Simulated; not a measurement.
# IrO2: stress in a strained cell, part 2 of 2

IrO2 is deformed so: equal xx and yy strain of -2 %. What stress and forces result, by LAPW, PAW and all-electron datasets made for the crystal?

DFT PBEsol; a database cell (COD). «Crystal datasets» are all-electron PAW datasets made for this crystal.

## 5. Datasets made for this crystal

Input file input.yaml:

```yaml
crystal:
  lattice:
    - [4.40902, 0.0, 0.0]
    - [0.0, 4.40902, 0.0]
    - [0.0, 0.0, 3.146]
  atoms:
    - { symbol: Ir, position: [0.0, 0.0, 0.0] }
    - { symbol: Ir, position: [0.5, 0.5, 0.5] }
    - { symbol: O, position: [0.311, 0.311, 0.0] }
    - { symbol: O, position: [0.189, 0.811, 0.5] }
    - { symbol: O, position: [0.689, 0.689, 0.0] }
    - { symbol: O, position: [0.811, 0.189, 0.5] }
kpoints:
  mp_grid: { grid: [8, 8, 11] }
scf:
  occupations: { method: fermi_dirac, width: 0.05 }
hamiltonian:
  xc: pbesol
  pseudopotentials: { kind: all_electron, datasets: crystal }
output:
  forces: true
  stress: true
  eigenvalues: true
  efg: { contact_densities: true }
```

The run is started by

```
$ dft run input.yaml --threads 2 --pin off --max-ram 8192MiB --backend cpu --events-out ev --progress --plain --runs-dir out
```

Log:

```text
hamiltonian.pseudopotentials.datasets: crystal makes datasets for this crystal and solves the spheres of its atoms anew in each pass: cutoff 500.0 eV, the density's 2000.0 eV; for an error of 0.50 meV an atom under PBE, 3.0 meV for the cell; an energy difference from a run of another recipe may be off by several times the error for the cell, under r2SCAN by more, where some 0.1 meV an atom stays at smaller errors; O in spheres of 0.873 Å, 6 of its electrons in bands; Ir in spheres of 1.058 Å, 17 of its electrons in bands, 14 on its site; only band paths and densities of states list, in semicore columns, the levels of the semicore shells that are solved separately: 4f of Ir
band count auto-derived: 37 (N_el = 58.0; filled up to band 29; 35 by the electrons, moments and atoms)
Ir: output.efg is read without spin–orbit coupling, which moves field gradients at and beside such atoms by some per cent and up to a factor of two; PAW files take it under magnetization.noncollinear and magnetization.spin_orbit
Engine: dft
Pseudopotentials: kind: all_electron
Pseudopotential: Ir, paw, valence charge 31, recommended cutoff 500 eV (normal), Koelling and Harmon's equation, gaussian nucleus
Pseudopotential: O, paw, valence charge 6, recommended cutoff 500 eV (normal), Koelling and Harmon's equation, gaussian nucleus
Functional definition: PBEsol
  exchange = pbesol_x
  correlation = pbesol_c
Crystal: 6 atoms, lattice volume = 61.157 Å³
Basis set: ecut = 500 eV, 1519 PW (Γ), exchange–correlation on 72×72×48 points (8 copies of the dense FFT grid, shifted against one another)
Bands: 37, of which v1, the nominal top of the filled ones, is band 29 counted from 1 (28 counted from 0)
Symmetry: 16 space group operations
Space group: P42/mnm (ITA 136), of the structure as read, at distance tolerance 3.9e-5 Å
k-points: 90 of 704
Non-local potential: Ir, projectors of the file, l = 0: 2, l = 1: 2, l = 2: 1
Non-local potential: O, projectors of the file, l = 0: 1, l = 1: 2
PAW form: soft (Blöchl's): semilocal exchange-correlation on the pseudo side does not see the compensation charge
PAW one-centre angular grid: Ir, 590 points (default); XC on its mesh's 1731 points in the sphere
PAW one-centre angular grid: O, 110 points (default); XC on its mesh's 1899 points in the sphere
Initial density: superposition of atomic densities (neutral atoms: chi_scale 0, normalization atom)
Initial wavefunctions: pseudopotential atomic-orbital guess
Functional: x = pbesol(κ = 0.804, μ = 0.12345679012345678), c = pbesol(β = 0.046)
iter 1 solved again at ethr=5.01e-2 eV; its pass at ethr=1.00e-1 eV (dr2=2.91e1 eV) is discarded
SCF iter   1: F=—  HF=-977948.450422 eV  |F-HF|=—  |Δ(HF+E_count)|=         —  Δρ=2.25e-1  dr2=2.85e1  ethr=5.01e-2  ⟨swp⟩=2.0  Hψ=16783  notcnv=0
preconditioner: auto → Kerker (q_TF=auto, 2.704 Å⁻¹)  [metal: Δε(μ)=0.015 eV  Ē_g=13.986 eV  σ=0.050 eV  W_gap=0.07  n_scr=18 (ndim 8)  ℏωp=30.8 eV  f_vac=0.000  D(μ)=2.91/eV (n_scr^D=30)]
iter 2 solved again at ethr=2.39e-3 eV; its pass at ethr=4.92e-2 eV (dr2=1.39e0 eV) is discarded
SCF iter   2: F=—  HF=-977941.941346 eV  |F-HF|=—  |Δ(HF+E_count)|=    6.51e0  Δρ=6.59e-2  dr2=1.33e0  ethr=2.39e-3  ⟨swp⟩=3.2  Hψ=13825  notcnv=0  defer=4
SCF iter   3: F=—  HF=-977941.645053 eV  |F-HF|=—  |Δ(HF+E_count)|=   2.96e-1  Δρ=3.39e-2  dr2=2.03e-1  ethr=2.29e-3  ⟨swp⟩=3.1  Hψ=7045  notcnv=0  defer=3
SCF iter   4: F=—  HF=-977941.656220 eV  |F-HF|=—  |Δ(HF+E_count)|=   1.12e-2  Δρ=8.90e-3  dr2=1.64e-2  ethr=3.49e-4  ⟨swp⟩=3.8  Hψ=7071  notcnv=0  defer=38
SCF iter   5: F=—  HF=-977941.654705 eV  |F-HF|=—  |Δ(HF+E_count)|=   1.51e-3  Δρ=1.48e-3  dr2=1.56e-3  ethr=2.83e-5  ⟨swp⟩=3.2  Hψ=7907  notcnv=0  defer=17
SCF iter   6: F=—  HF=-977941.657163 eV  |F-HF|=—  |Δ(HF+E_count)|=   2.46e-3  Δρ=6.66e-4  dr2=1.59e-4  ethr=2.69e-6  ⟨swp⟩=2.2  Hψ=7262  notcnv=0  defer=3
SCF iter   7: F=—  HF=-977941.657185 eV  |F-HF|=—  |Δ(HF+E_count)|=   2.27e-5  Δρ=2.43e-4  dr2=3.69e-5  ethr=2.74e-7  ⟨swp⟩=2.9  Hψ=6160  notcnv=0  defer=2
SCF iter   8: F=—  HF=-977941.657195 eV  |F-HF|=—  |Δ(HF+E_count)|=   9.83e-6  Δρ=6.37e-5  dr2=3.12e-6  ethr=6.36e-8  ⟨swp⟩=2.3  Hψ=6034  notcnv=0  defer=2
SCF iter   9: F=—  HF=-977941.657197 eV  |F-HF|=—  |Δ(HF+E_count)|=   1.26e-6  Δρ=2.13e-5  dr2=2.57e-7  ethr=5.37e-9  ⟨swp⟩=3.0  Hψ=6891  notcnv=0  defer=1
SCF iter  10: F=-977941.657197 eV  HF=-977941.657197 eV  |F-HF|=4.54e-9  |Δ(HF+E_count)|=   1.98e-7  Δρ=6.01e-6  dr2=1.93e-8  ethr=4.42e-10  ⟨swp⟩=3.0  Hψ=6693  notcnv=0  defer=2
SCF 1 converged in 10 iterations: F = -977941.657208 eV  dr2 = 1.93e-8
  Residual-converged pass: ⟨swp⟩=3.7  Hψ=7566  notcnv=0  max |occ|·‖R‖ = 6.4e-6 eV (tolerance 6.7e-6 eV)  dr2=1.91e-8  dr2_onsite=1.14e-8  max |Δocc| = 2.9e-10
SCF converged after 10 iterations
Free energy (F): -977941.657208 eV
Harris-Foulkes:  -977941.657208 eV  (|F-HF|=4.54e-9)
Internal energy: -977941.635588 eV  (E = F + TS)
E sigma→0 (E₀):  -977941.646398 eV
Entropy (-TS):   -0.021620 eV (-3.603 meV/atom)
Past the cutoff: the bands carry plane waves up to 1.75 times it, of which those up to 1.5 times it add -0.000253 eV an atom, each by itself; the spheres take 0.000143 eV an atom off the energy for waves past 1.75 times it
By the cutoff:   a pressure is off by up to 0.007 GPa (1.2 times the spheres' own share and the shells' term, over an atom's volume, and 0.004 GPa: a bound that held against runs at twice the plane waves)
Past the cutoffs: a stress includes 0.0036 GPa for waves and charges beyond them, in addition to the slope of what the spheres take
In the spheres:  the bands' charges fall short by 6.4e-7 e at most (sound up to 1e-3), those of shells solved beside the bands by 1.4e-8 e (sound up to 5e-4)
Fermi energy:    18.322831 eV
--- Per-component energies (eV) ---
  The terms above E_closure are by the made datasets' own strengths, without shells solved beside the bands.
--- Forces (eV/Å), atoms counted from 1 ---
  atom   1  Ir     0.00000000    -0.00000000     0.00000000
  atom   2  Ir     0.00000000     0.00000000     0.00000000
  atom   3  O     -0.24901188    -0.24901188     0.00000000
  atom   4  O      0.24901188    -0.24901188     0.00000000
  atom   5  O      0.24901188     0.24901188     0.00000000
  atom   6  O     -0.24901188     0.24901188     0.00000000
  max |Σ_I F_I| component: 5.55e-17 eV/Å
--- Stress (GPa, compression-positive) ---
        9.164383       0.000000       0.000000
        0.000000       9.164383       0.000000
        0.000000       0.000000      10.367518
  P = ⅓ Tr σ = 9.5654 GPa (95.654 kbar)
  It holds what live shells' own plane waves past their cutoff add
--- PAW observables at the nuclei: V_zz in 10²¹ V/m², potentials from the cell's mean, atoms counted from 1 ---
  atom   1  Ir V_zz =   -12.873687   η = 0.6954   by run symmetry: allowed
            electrostatic potential = -15781.150032 V   contact ρ = 11145671.851397 e/Å³
  atom   2  Ir V_zz =   -12.873687   η = 0.6954   by run symmetry: allowed
            electrostatic potential = -15781.150032 V   contact ρ = 11145671.851397 e/Å³
  atom   3  O  V_zz =    -9.034895   η = 0.1096   by run symmetry: allowed
            electrostatic potential = -629.378738 V   contact ρ = 2143.328756 e/Å³
  atom   4  O  V_zz =    -9.034895   η = 0.1096   by run symmetry: allowed
            electrostatic potential = -629.378738 V   contact ρ = 2143.328756 e/Å³
  atom   5  O  V_zz =    -9.034895   η = 0.1096   by run symmetry: allowed
            electrostatic potential = -629.378738 V   contact ρ = 2143.328756 e/Å³
  atom   6  O  V_zz =    -9.034895   η = 0.1096   by run symmetry: allowed
            electrostatic potential = -629.378738 V   contact ρ = 2143.328756 e/Å³
--- Band table (eV; the first three rows and the last of 90) ---
  k-point 0: bands = ["-75.1911", "-75.1889", "-32.1703", "-32.1703", "-32.1108", "-32.0903", "-31.8934", "-31.8934", "-3.4032", "-2.1177", "-0.7607", "-0.7607", "7.9007", "8.1122", "9.7431", "9.7431", "9.8761", "12.7291", "13.1358", "13.1358", "14.4050", "15.1701", "15.1701", "15.5962", "15.7105", "15.7105", "15.7888", "15.8659", "16.1020", "19.3019", "19.6737", "22.6928", "22.8522"]
  k-point 1: bands = ["-75.1908", "-75.1887", "-32.1695", "-32.1695", "-32.1204", "-32.1008", "-31.8921", "-31.8921", "-3.3140", "-2.0639", "-0.8175", "-0.8175", "8.0174", "8.1997", "9.8221", "9.8221", "9.9649", "12.3928", "13.1965", "13.1965", "13.8680", "14.6106", "14.6106", "15.6276", "15.9190", "15.9580", "16.1915", "16.2982", "16.2982", "19.5014", "19.5810", "22.5831", "22.5831"]
  k-point 2: bands = ["-75.1900", "-75.1882", "-32.1672", "-32.1672", "-32.1459", "-32.1288", "-31.8889", "-31.8889", "-3.0627", "-1.9252", "-0.9658", "-0.9658", "8.3549", "8.4437", "10.0347", "10.0347", "10.2287", "11.6434", "12.9512", "13.3105", "13.3105", "13.9777", "13.9777", "15.1456", "16.1099", "16.2842", "16.3909", "17.0555", "17.0555", "19.3150", "20.0034", "22.0098", "22.0098"]
  k-point 89: bands = ["-75.1870", "-75.1870", "-32.2228", "-32.2228", "-32.1608", "-32.1608", "-31.8789", "-31.8789", "-1.6688", "-1.6688", "-1.5375", "-1.5375", "9.5096", "9.5096", "9.8739", "9.8739", "10.4721", "10.4721", "12.4812", "12.4812", "13.6917", "13.6917", "14.7719", "14.7719", "16.2885", "16.2885", "16.9963", "16.9963", "17.8164", "17.8164", "20.6898", "20.6898", "21.7396"]
```

Run time: 63 s. Hardware: 2 threads of Arm Neoverse V2, shared host; peak memory 3.3 GiB.

Result: pressure 9.57 GPa; no gap; largest force 0.352 eV/Å; Vzz Ir1 -12.87 (η = 0.70), O3 -9.03 (η = 0.11) (10²¹ V/m²).

## 6. Side by side

Stress (GPa, compression positive):

```csv
method,xx,yy,zz,yz,xz,xy
LAPW,9.17,9.17,10.37,0.00,0.00,0.00
PAW,9.12,9.12,10.27,0.00,0.00,0.00
crystal datasets,9.16,9.16,10.37,0.00,0.00,0.00
```

Forces (eV/Å):

```csv
atom,LAPW x,LAPW y,LAPW z,PAW x,PAW y,PAW z,crystal datasets x,crystal datasets y,crystal datasets z
Ir1,0.000,0.000,0.000,0.000,0.000,0.000,0.000,0.000,0.000
Ir2,0.000,0.000,0.000,0.000,0.000,0.000,0.000,0.000,0.000
O3,-0.249,-0.249,0.000,-0.245,-0.245,0.000,-0.249,-0.249,0.000
O4,0.249,-0.249,0.000,0.245,-0.245,0.000,0.249,-0.249,0.000
O5,0.249,0.249,0.000,0.245,0.245,0.000,0.249,0.249,0.000
O6,-0.249,0.249,0.000,-0.245,0.245,0.000,-0.249,0.249,0.000
```

| method | pressure (GPa) | largest force (eV/Å) | Vzz Ir1 (10²¹ V/m²) | Vzz O3 (10²¹ V/m²) | SCF cycles, all passes |
| --- | --- | --- | --- | --- | --- |
| LAPW | 9.57 | 0.352 | – | – | 8 |
| PAW | 9.50 | 0.347 | -13.03 | -9.24 | 7 |
| crystal datasets | 9.57 | 0.352 | -12.87 | -9.03 | 10 |

## 7. Results

This closing draws on all 2 parts.

```
                                 quantity                                           value
                                 pressure  LAPW 9.57, PAW 9.50, crystal datasets 9.57 GPa
largest shear or deviatoric stress (LAPW)                                        0.80 GPa
```

What this shows: The largest part of the stress beyond the pressure is 0.80 GPa in size, in the zz component; the atoms are carried along and not relaxed. No run of the undeformed cell stands beside it, so the pressure holds what the given cell had before the change. PAW: stress within 0.10 GPa of LAPW, forces within 4 meV/Å. Crystal datasets: stress within 0.01 GPa of LAPW, forces within 1 meV/Å. Spin-orbit coupling is left out, though the cell holds Ir; in elements this heavy it can shift bands and gaps by tenths of an eV.
